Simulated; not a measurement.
## Calculated ¹⁷O NMR of the central transition for Be4Si2H2O9

Cell: a COD entry, ions relaxed with PBE at fixed cell.

Space group Cmc2_1 (No. 36); a = 8.7135, b = 15.2680, c = 4.5683 Å.

```
site  Wyckoff  site symmetry       x       y       z
 Be1       8b              1  0.8285  0.0535  0.8443
 Be5       8b              1  0.6730  0.2209  0.8495
  Si       8b              1  0.6747  0.1136  0.3481
 H13       4a            m..  0.5000  0.6984  0.5682
 H15       4a            m..  0.5000  0.3651  0.5560
 O17       8b              1  0.7081  0.1242  0.9972
 O21       8b              1  0.7938  0.0428  0.4936
 O25       8b              1  0.7049  0.2098  0.4988
 O29       4a            m..  0.5000  0.0818  0.4139
 O31       4a            m..  0.5000  0.2583  0.9110
 O33       4a            m..  0.5000  0.5914  0.8998
```

One atom of each set is listed; the run and its k-mesh use a cell of 34 atoms with edges of 8.79, 8.79, 4.57 Å.

The numbers come from a DFT calculation (PBE, plane waves and PAW, scalar-relativistic, 420 eV cutoff, Γ-centred 3×3×5 k-points, Fermi–Dirac smearing 0.02 eV).

¹⁷O has I = 5/2 and Q = -25.58 mb (Pyykkö 2018); at 14.1 T its Larmor frequency is ν₀ = 81.4 MHz. Only the quadrupole interaction is simulated: positions count from each site's isotropic chemical shift, and J coupling is left out, as are shift anisotropy and dipolar coupling, which fast spinning averages.

(1) Give C_Q, η, the quadrupolar product P_Q = |C_Q|(1 + η²/3)^½, the second-order isotropic shift and the breadth of the pattern (fast magic-angle spinning) for each O site.

Results:

(1) 

```csv
site,first shell,C_Q (MHz),η,P_Q (MHz),δ_QIS (ppm),breadth (kHz)
O17,"1 Si at 1.64 Å, 2 Be at 1.65–1.66 Å",4.00,0.69,4.31,-16.8,3.14
O21,"2 Be at 1.64–1.65 Å, 1 Si at 1.64 Å",3.88,0.80,4.27,-16.5,3.05
O25,"2 Be at 1.63–1.65 Å, 1 Si at 1.64 Å",3.79,0.75,4.13,-15.5,2.87
O29,"2 Si at 1.63 Å, angle 139°; also 2 Be at 3.28 Å",-5.46,0.25,5.52,-27.5,5.11
O31,"1 H at 0.98 Å, 2 Be at 1.64 Å",-7.02,0.59,7.42,-49.8,9.40
O33,"1 H at 0.98 Å, 2 Be at 1.62 Å",-7.21,0.57,7.60,-52.2,9.86
```

δ_QIS = −(ν_Q²/30ν₀²)[I(I+1) − 3/4](1 + η²/3) × 10⁶ ppm with ν_Q = 3|C_Q|/[2I(2I−1)]; it falls as 1/B₀² in ppm, and the breadth as 1/B₀ in kHz.

At O17 and O25 V_zz stands upright on the plane through its three neighbours (within 5°) in each case. At O31 and O33 V_zz points along its shortest bond, to H (within 2°) in each case. At O29 V_zz runs parallel to the line that joins its two neighbours (within 1°).

Timing: a run of the calculation behind this (34 atoms in its input) took 2.6 min (wall time) on one thread of Intel Xeon Platinum 8488C (Sapphire Rapids). The command was `dft run input.yaml --threads 1 --pin off --max-ram 3072MiB --backend cpu --events-out ev --progress --plain --runs-dir out`. The host was shared with other jobs. The program was a development build.
